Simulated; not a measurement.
## Energy landscape near a NbNO structure

Method: DFT PBE, scalar-relativistic, plane waves, PAW.

Plane waves to 420 eV, a k mesh through Γ of 6×6×6 on the computed 12-atom cell and Gaussian smearing (0.02 eV); no spin polarisation.

Reference cell:

```xyz
12
Lattice="4.9700 0.0000 0.0000 0.0000 5.0330 0.0000 -0.9223 0.0000 5.1104" Properties=species:S:1:pos:R:3 pbc="T T T"
Nb    1.2484    0.2376    1.0993
Nb    3.2605    2.7541    1.4560
Nb    2.7993    4.7954    4.0112
Nb    0.7872    2.2789    3.6545
N     1.7468    3.7979    2.4438
N     2.7621    1.2814    0.1114
N     2.3010    1.2351    2.6666
N     1.2856    3.7516    4.9990
O    -0.0045    1.6327    1.7764
O     4.5134    4.1492    0.7788
O     4.0522    3.4003    3.3341
O    -0.4656    0.8838    4.3316
```

Each variant moves atoms of this cell by the vectors given, if any (Å), and then applies a symmetric strain (tensor components, Cartesian axes). The reference cell isn't relaxed at this level. Energies are per atom at zero smearing, counted from the reference cell. Pressure is positive in compression.

1. strain (xx yy zz yz xz xy, %) 3.26 -0.87 0.47 -1.40 -0.31 3.00; moves: Nb1 (0.042, -0.011, 0.014); Nb2 (-0.027, -0.011, -0.015); Nb3 (0.002, 0.027, -0.009); Nb4 (-0.013, 0.011, -0.009); N5 (-0.005, 0.013, -0.023); N6 (0.015, -0.035, -0.022); N7 (0.004, 0.007, 0.008); N8 (-0.002, 0.023, 0.019); O9 (-0.009, -0.023, 0.020); O10 (-0.019, 0.006, 0.006); O11 (0.020, 0.000, 0.026); O12 (-0.006, -0.005, -0.016)
2. strain (xx yy zz yz xz xy, %) 0.99 1.17 0.07 0.12 -1.00 -0.18; moves: Nb1 (0.111, 0.141, -0.049); Nb2 (-0.117, 0.024, 0.212); Nb3 (0.053, 0.033, -0.092); Nb4 (0.015, 0.002, -0.026); N5 (0.027, 0.052, -0.038); N6 (0.005, 0.021, -0.115); N7 (-0.037, -0.152, -0.076); N8 (0.064, 0.012, 0.094); O9 (-0.038, -0.145, 0.127); O10 (0.063, 0.084, 0.077); O11 (-0.065, -0.115, -0.138); O12 (-0.081, 0.043, 0.023)
3. strain (xx yy zz yz xz xy, %) 3.02 2.40 1.99 -0.49 -1.00 -0.63; moves: Nb1 (0.021, 0.055, -0.042); Nb2 (-0.052, -0.011, 0.019); Nb3 (-0.021, -0.055, 0.042); Nb4 (0.052, 0.011, -0.019); N5 (0.006, -0.035, -0.044); N6 (0.008, 0.005, -0.022); N7 (-0.006, 0.035, 0.044); N8 (-0.008, -0.005, 0.022); O9 (0.014, 0.008, -0.002); O10 (0.037, -0.068, 0.055); O11 (-0.014, -0.008, 0.002); O12 (-0.037, 0.068, -0.055)
4. strain (xx yy zz yz xz xy, %) 6.99 -0.16 6.04 0.00 6.00 0.00; moves: Nb1 (-0.001, -0.002, 0.019); Nb2 (0.001, -0.002, -0.019); Nb3 (0.001, 0.002, -0.019); Nb4 (-0.001, 0.002, 0.019); N5 (0.035, 0.008, 0.024); N6 (-0.035, 0.008, -0.024); N7 (-0.035, -0.008, -0.024); N8 (0.035, -0.008, 0.024); O9 (-0.004, 0.019, 0.007); O10 (0.004, 0.019, -0.007); O11 (0.004, -0.019, -0.007); O12 (-0.004, -0.019, 0.007)
5. no strain; moves: N6 (0.375, 0.000, 0.000)
6. strain (xx yy zz yz xz xy, %) -2.26 2.42 -1.90 2.08 -1.20 0.33; moves: Nb1 (-0.044, -0.041, -0.130); Nb2 (0.080, -0.024, 0.023); Nb3 (-0.008, 0.107, -0.030); Nb4 (0.008, -0.078, 0.106); N5 (-0.080, -0.118, -0.067); N6 (-0.068, 0.182, 0.068); N7 (0.007, -0.121, 0.075); N8 (-0.034, 0.085, -0.050); O9 (0.069, -0.121, -0.202); O10 (0.137, 0.042, 0.126); O11 (0.024, 0.018, 0.044); O12 (-0.090, 0.069, 0.036)
7. strain (xx yy zz yz xz xy, %) -1.89 0.14 -0.56 -1.99 -2.00 0.50; moves: Nb1 (0.163, 0.253, -0.045); Nb2 (-0.024, 0.297, 0.190); Nb3 (-0.184, 0.023, 0.005); Nb4 (0.175, -0.026, -0.233); N5 (0.024, 0.030, -0.077); N6 (0.135, -0.172, 0.099); N7 (-0.180, 0.046, -0.237); N8 (0.196, 0.055, -0.139); O9 (-0.012, -0.176, 0.185); O10 (-0.242, -0.101, 0.030); O11 (-0.015, -0.066, 0.075); O12 (-0.037, -0.164, 0.148)
8. strain (xx yy zz yz xz xy, %) -2.05 -0.72 1.61 -1.26 -1.40 0.25; moves: Nb1 (0.012, -0.024, -0.067); Nb2 (0.018, 0.058, 0.027); Nb3 (0.015, -0.074, 0.085); Nb4 (-0.013, 0.061, 0.054); N5 (-0.072, -0.129, 0.007); N6 (0.027, -0.082, 0.006); N7 (0.092, -0.024, -0.053); N8 (-0.096, 0.032, -0.124); O9 (-0.012, 0.098, 0.022); O10 (0.002, 0.067, 0.044); O11 (-0.038, -0.014, 0.013); O12 (0.065, 0.032, -0.014)

The reference cell has pressure 5.07 GPa, largest force 0.787 eV/Å and gap 1.56 eV.

| result | ΔE (meV/atom) | P (GPa) | largest force (eV/Å) | gap on mesh (eV) |
| --- | --- | --- | --- | --- |
| A | 37.4 | -1.01 | 1.36 | 1.62 |
| B | 139.0 | 11.79 | 4.69 | 1.15 |
| C | 252.5 | 19.95 | 6.21 | 0.88 |
| D | 51.2 | -13.36 | 1.29 | 1.46 |
| E | 727.9 | 51.13 | 13.86 | 1.11 |
| F | 63.2 | 4.48 | 3.73 | 1.29 |
| G | 209.3 | 7.99 | 7.06 | 1.18 |
| H | 139.0 | -21.38 | 1.07 | 1.40 |

Problem. Which variant gave which result?

Solution. A is 1, B is 8, C is 6, D is 3, E is 7, F is 5, G is 2, H is 4.

Cost: 9 runs of about 7 core-minutes in all, on Intel Xeon 6975P-C (Granite Rapids) (shared hosts).